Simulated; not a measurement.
# ZnNi: a sweep of LAPW's basis error target

How much do the results for ZnNi depend on LAPW's basis error target?

Computed with an electronic-structure code (DFT, r2SCAN, all-electron LAPW, scalar-relativistic, unless a step's input says otherwise).

## (1) The system as given

It takes space group P4/mmm (No. 123, tetragonal). The conventional cell has a = 2.697 Å, b = 2.697 Å, c = 3.182 Å, α = 90.00°, β = 90.00°, γ = 90.00°. Zn (site symmetry 4/mmm) is surrounded by 8 Ni at 2.48 Å and 4 Zn at 2.70 Å. Ni (site symmetry 4/mmm) is surrounded by 8 Zn at 2.48 Å and 4 Ni at 2.70 Å.

Coordinates:

```
CELL_PARAMETERS angstrom
2.69658 0.00000 0.00000
0.00000 2.69658 0.00000
0.00000 0.00000 3.18195
ATOMIC_POSITIONS crystal
Zn 0.50000 0.50000 0.50000
Ni 0.00000 0.00000 0.00000
```

Structure from a Materials Project entry, not relaxed further.

Atoms are numbered in the order of the input: Zn1, Ni2.

## (2) With basis error target 0.03 eV/atom

The input, input.yaml:

```yaml
crystal:
  lattice:
    - [2.6965751011, 0.0, 0.0]
    - [0.0, 2.6965751011, 0.0]
    - [0.0, 0.0, 3.18195338]
  atoms:
    - { symbol: Zn, position: [0.5, 0.5, 0.5] }
    - { symbol: Ni, position: [0.0, 0.0, 0.0] }
kpoints:
  mp_grid: { grid: [12, 12, 10] }
scf:
  occupations: { method: fermi_dirac, width: 0.03 }
hamiltonian:
  xc: r2scan
  pseudopotentials: { kind: all_electron, lapw: { basis_error: 0.03 } }
output:
  forces: true
  stress: true
  eigenvalues: true
```

The log of the run, cut to the lines that bear on the results:

```text
LAPW: plane waves up to 7.315 Å⁻¹, error target 3.0e-2 eV per atom; small_component_spin mean_spin; Ni in spheres of 1.241 Å, 18 of its electrons in bands, Dirac shells []; Zn in spheres of 1.243 Å, 20 of its electrons in bands, Dirac shells []
[...]
Pseudopotentials: kind: all_electron
Pseudopotential: Zn, LAPW, valence charge 20, Koelling and Harmon's equation, gaussian nucleus
Pseudopotential: Ni, LAPW, valence charge 18, Koelling and Harmon's equation, gaussian nucleus
Functional definition: r2SCAN
[...]
Crystal: 2 atoms, lattice volume = 23.138 Å³
Basis set: ecut = 203.86878978109087 eV, 147 PW (Γ), exchange–correlation at level 3
Bands: 23, of which v1, the nominal top of the filled ones, is band 19 counted from 1 (18 counted from 0)
Symmetry: 16 space group operations
Space group: P4/mmm (ITA 123), of the structure as read, at distance tolerance 2.8e-5 Å
k-points: 168 of 1440
[...]
SCF iter   1: F=—  HF=-90272.879890 eV  |F-HF|=—  |Δ(HF+E_count)|=         —  Δρ=7.81e-2  dr2=2.36e0  dr2_τ=7.12e0  ethr=6.21e-3  ⟨swp⟩=2.0  Hψ=24627  notcnv=0
[...]
SCF iter  10: F=-90271.422699 eV  HF=-90271.422699 eV  |F-HF|=8.09e-9  |Δ(HF+E_count)|=   3.43e-8  Δρ=1.64e-6  dr2=2.75e-10  dr2_τ=1.32e-8  ethr=8.89e-11  ⟨swp⟩=3.0  Hψ=11305  notcnv=0
[...]
SCF converged after 10 iterations
Free energy (F): -90271.422699 eV
[...]
E sigma→0 (E₀):  -90271.421798 eV
Entropy (-TS):   -0.001803 eV (-0.902 meV/atom)
Fermi energy:    17.616538 eV
[...]
--- Forces (eV/Å), atoms counted from 1 ---
  atom   1  Zn     0.00000000    -0.00000000     0.00000000
  atom   2  Ni    -0.00000000     0.00000000     0.00000000
[...]
--- Stress (GPa, compression-positive) ---
       -0.365091       0.000000       0.000000
        0.000000      -0.365091       0.000000
        0.000000       0.000000       0.397076
  P = ⅓ Tr σ = -0.1110 GPa (-1.110 kbar)
--- Band table (eV; the first three rows and the last of 168) ---
  k-point 0: bands = ["-112.6910", "-89.0054", "-65.2157", "-65.2157", "-65.2012", "-47.9335", "-47.9071", "-47.9071", "6.7553", "9.5014", "9.5773", "10.4548", "10.4548", "10.6380", "15.1132", "15.2774", "16.5850", "16.5850", "16.7568", "21.4877", "27.7066", "27.7066", "27.8329"]
[...]
```

Wall time 16 s (1 thread, shared host).

Read from it: pressure -0.11 GPa; no gap.

## (3) With basis error target 0.01 eV/atom

Changes to input.yaml since step 2:

```diff
@@ -14,3 +14,3 @@
   xc: r2scan
-  pseudopotentials: { kind: all_electron, lapw: { basis_error: 0.03 } }
+  pseudopotentials: { kind: all_electron, lapw: { basis_error: 0.01 } }
 output:
```

The log of the run, cut to the lines that bear on the results:

```text
LAPW: plane waves up to 7.893 Å⁻¹, error target 1.0e-2 eV per atom; small_component_spin mean_spin; Ni in spheres of 1.240 Å, 18 of its electrons in bands, Dirac shells []; Zn in spheres of 1.243 Å, 20 of its electrons in bands, Dirac shells []
[...]
[... 4 set-up lines as earlier in the session ...]
[...]
Crystal: 2 atoms, lattice volume = 23.138 Å³
Basis set: ecut = 237.36973757325998 eV, 203 PW (Γ), exchange–correlation at level 3
Bands: 23, of which v1, the nominal top of the filled ones, is band 19 counted from 1 (18 counted from 0)
[... 2 set-up lines as earlier in the session ...]
k-points: 168 of 1440
[...]
SCF iter   1: F=—  HF=-90272.889032 eV  |F-HF|=—  |Δ(HF+E_count)|=         —  Δρ=7.84e-2  dr2=2.36e0  dr2_τ=7.17e0  ethr=6.21e-3  ⟨swp⟩=2.0  Hψ=24628  notcnv=0
[...]
SCF iter  10: F=-90271.431337 eV  HF=-90271.431337 eV  |F-HF|=8.08e-9  |Δ(HF+E_count)|=   3.42e-8  Δρ=1.69e-6  dr2=2.72e-10  dr2_τ=1.32e-8  ethr=8.96e-11  ⟨swp⟩=3.0  Hψ=11320  notcnv=0
[...]
SCF converged after 10 iterations
Free energy (F): -90271.431337 eV
[...]
E sigma→0 (E₀):  -90271.430435 eV
Entropy (-TS):   -0.001804 eV (-0.902 meV/atom)
Fermi energy:    17.616834 eV
[...]
--- Forces (eV/Å), atoms counted from 1 ---
  atom   1  Zn     0.00000000    -0.00000000     0.00000000
  atom   2  Ni    -0.00000000     0.00000000     0.00000000
[...]
--- Stress (GPa, compression-positive) ---
       -0.432112       0.000000       0.000000
        0.000000      -0.432112       0.000000
        0.000000       0.000000       0.333519
  P = ⅓ Tr σ = -0.1769 GPa (-1.769 kbar)
--- Band table (eV; the first three rows and the last of 168) ---
[... band rows left out ...]
[...]
```

Wall time 20 s (1 thread, shared host).

Read from it: pressure -0.18 GPa; no gap.

## (4) With basis error target 0.003 eV/atom

Changes to input.yaml since step 3:

```diff
@@ -14,3 +14,3 @@
   xc: r2scan
-  pseudopotentials: { kind: all_electron, lapw: { basis_error: 0.01 } }
+  pseudopotentials: { kind: all_electron, lapw: { basis_error: 0.003 } }
 output:
```

The log of the run, cut to the lines that bear on the results:

```text
LAPW: plane waves up to 8.511 Å⁻¹, error target 3.0e-3 eV per atom; small_component_spin mean_spin; Ni in spheres of 1.240 Å, 18 of its electrons in bands, Dirac shells []; Zn in spheres of 1.243 Å, 20 of its electrons in bands, Dirac shells []
[...]
[... 4 set-up lines as earlier in the session ...]
[...]
Crystal: 2 atoms, lattice volume = 23.138 Å³
Basis set: ecut = 275.9766579285134 eV, 245 PW (Γ), exchange–correlation at level 3
Bands: 23, of which v1, the nominal top of the filled ones, is band 19 counted from 1 (18 counted from 0)
[... 2 set-up lines as earlier in the session ...]
k-points: 168 of 1440
[...]
the basis was enlarged: its passes take 321.8 KiB over the memory plan, 1 of 1 planned eigensolver slots
[...]
SCF iter  10: F=-90271.434503 eV  HF=-90271.434503 eV  |F-HF|=8.18e-9  |Δ(HF+E_count)|=   2.20e-8  Δρ=1.72e-6  dr2=2.73e-10  dr2_τ=1.29e-8  ethr=9.00e-11  ⟨swp⟩=3.0  Hψ=11321  notcnv=0
[...]
SCF converged after 10 iterations
Free energy (F): -90271.434503 eV
[...]
E sigma→0 (E₀):  -90271.433601 eV
Entropy (-TS):   -0.001804 eV (-0.902 meV/atom)
Fermi energy:    17.616937 eV
[...]
--- Forces (eV/Å), atoms counted from 1 ---
  atom   1  Zn     0.00000000    -0.00000000     0.00000000
  atom   2  Ni    -0.00000000     0.00000000     0.00000000
[...]
--- Stress (GPa, compression-positive) ---
       -0.456147       0.000000       0.000000
        0.000000      -0.456147       0.000000
        0.000000       0.000000       0.311789
  P = ⅓ Tr σ = -0.2002 GPa (-2.002 kbar)
--- Band table (eV; the first three rows and the last of 168) ---
[... band rows left out ...]
[...]
```

Run time: 28 s. Hardware: 1 thread, shared host.

This run gives: pressure -0.20 GPa; no gap.

## (5) With basis error target 0.0001 eV/atom

Changes to input.yaml since step 4:

```diff
@@ -14,3 +14,3 @@
   xc: r2scan
-  pseudopotentials: { kind: all_electron, lapw: { basis_error: 0.003 } }
+  pseudopotentials: { kind: all_electron, lapw: { basis_error: 0.0001 } }
 output:
```

The log of the run, cut to the lines that bear on the results:

```text
LAPW: plane waves up to 10.191 Å⁻¹, error target 1.0e-4 eV per atom; small_component_spin mean_spin; Ni in spheres of 1.240 Å, 18 of its electrons in bands, Dirac shells []; Zn in spheres of 1.244 Å, 20 of its electrons in bands, Dirac shells []
[...]
[... 4 set-up lines as earlier in the session ...]
[...]
Crystal: 2 atoms, lattice volume = 23.138 Å³
Basis set: ecut = 395.6584469498708 eV, 407 PW (Γ), exchange–correlation at level 3
Bands: 23, of which v1, the nominal top of the filled ones, is band 19 counted from 1 (18 counted from 0)
[... 2 set-up lines as earlier in the session ...]
k-points: 168 of 1440
[...]
the basis was enlarged: its passes take 7.0 MiB over the memory plan, 1 of 1 planned eigensolver slots
[...]
SCF iter  10: F=-90271.435976 eV  HF=-90271.435976 eV  |F-HF|=8.61e-9  |Δ(HF+E_count)|=   9.08e-9  Δρ=1.96e-6  dr2=3.31e-10  dr2_τ=1.13e-8  ethr=8.55e-11  ⟨swp⟩=3.0  Hψ=11402  notcnv=0
[...]
SCF converged after 10 iterations
Free energy (F): -90271.435976 eV
[...]
E sigma→0 (E₀):  -90271.435074 eV
Entropy (-TS):   -0.001804 eV (-0.902 meV/atom)
Fermi energy:    17.616991 eV
[...]
--- Forces (eV/Å), atoms counted from 1 ---
  atom   1  Zn    -0.00000000     0.00000000     0.00000000
  atom   2  Ni    -0.00000000     0.00000000     0.00000000
[...]
--- Stress (GPa, compression-positive) ---
       -0.464743       0.000000       0.000000
        0.000000      -0.464743       0.000000
        0.000000       0.000000       0.301990
  P = ⅓ Tr σ = -0.2092 GPa (-2.092 kbar)
--- Band table (eV; the first three rows and the last of 168) ---
[... band rows left out ...]
[...]
```

Run time: 49 s. Hardware: 1 thread, shared host.

Read from it: pressure -0.21 GPa; no gap.

## (6) All runs together

| basis error target (eV/atom) | energy from the last row (meV/atom) | pressure (GPa) | SCF cycles, all passes | time |
| --- | --- | --- | --- | --- |
| 0.03 | 6.64 | -0.11 | 10 | 16 s |
| 0.01 | 2.32 | -0.18 | 10 | 20 s |
| 0.003 | 0.74 | -0.20 | 10 | 28 s |
| 0.0001 | 0.00 | -0.21 | 10 | 49 s |

Energies are those extrapolated to zero smearing.

## (7) Outcome

| quantity | value |
| --- | --- |
| energy error of the loosest run (LAPW) | 6.6 meV/atom |
| within 1 meV/atom from | basis error target 0.003 |
| pressure, lowest to highest (LAPW) | -0.21 to -0.11 GPa |

**Reading.** The loosest usable run is off by 6.6 meV/atom from the tightest; from basis error target 0.003 on, all lie within 1 meV/atom of it. The energy falls at every step, as a growing basis should make it. The pressure spans 0.10 GPa (LAPW). The tightest run took 49 s against 16 s for the loosest. Spin polarisation is left out here, though a magnetic state may lie well lower.
